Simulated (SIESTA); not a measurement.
Runs of SIESTA 5.4.2 on TiP. Symmetry: P6_3/mmc, No. 194, hexagonal system. The conventional cell has a = 4.234 Å, b = 4.234 Å, c = 4.871 Å, α = 90.00°, β = 90.00°, γ = 120.00°. Ti (site symmetry -6m2) is surrounded by 5 P at 2.44 Å. Around P (site symmetry -6m2) lie 5 Ti at 2.44 Å. The cell comes from a database or a generator and needn't be the stable form of this composition.

```csv
task,level,potentials or basis,cell,gap on the mesh (eV),pressure (GPa),V0 of scaled cells (Å³/atom),B0 (GPa)
single point,PBEsol,"PseudoDojo 0.4 standard (PBEsol files), DZP (energy shift 0.003 Ry; two zetas on semicore shells)",as given,none,-2.8,-,-
band structure,LDA,"PseudoDojo 0.4 standard (LDA files), DZP (energy shift 0.003 Ry; two zetas on semicore shells)",as given,none,(b),-,-
equation of state,PBEsol,"PseudoDojo 0.4 standard (PBEsol files), DZP (energy shift 0.003 Ry; two zetas on semicore shells)",as given,-,-,18.40,111
equation of state,LDA,"PseudoDojo 0.4 standard (LDA files), DZP (energy shift 0.003 Ry; two zetas on semicore shells)",as given,-,-,(a),117
band structure,PBEsol,"PseudoDojo 0.4 standard (PBEsol files), DZP (energy shift 0.003 Ry; two zetas on semicore shells)",as given,none,-2.8,-,-
single point,PBEsol,"PseudoDojo 0.4 standard (PBEsol files), DZP (energy shift 0.003 Ry; two zetas on semicore shells)","atoms moved at random, drawn with an rms of 0.05 Å",none,-2.5,-,-
```

Alike in all rows: no spin polarisation; k mesh 7 × 7 × 6; smearing fermi-dirac 0.05 eV; grid cutoff 800 Ry; energy shift 0.003 Ry.

Problem. Estimate the missing entries.

Solution. (a) 17.94; (b) -5.6.

Caveats: the basis of atomic orbitals isn't converged, which shifts pressures, moduli and gaps; the cell was scaled at fixed shape and fractional positions, which overstates the stiffness of a crystal with free parameters, most of all of layers and chains (some runs).

A gap of «none» marks a metal or a gap under the smearing width.

Wall times with 4 atoms in the input: PBEsol single point (2 runs), 61 s each; PBEsol band structure, 61 s; LDA band structure, 2.4 min; PBEsol equation of state, 7.1 min; LDA equation of state, 17 min. They ran on one thread of AMD EPYC 9R45 (Zen 5) or Intel Xeon Platinum 8259CL (Skylake/Cascade Lake). The times give a sense of scale, and aren't a controlled comparison. The hosts were shared with other jobs, which can slow a run.
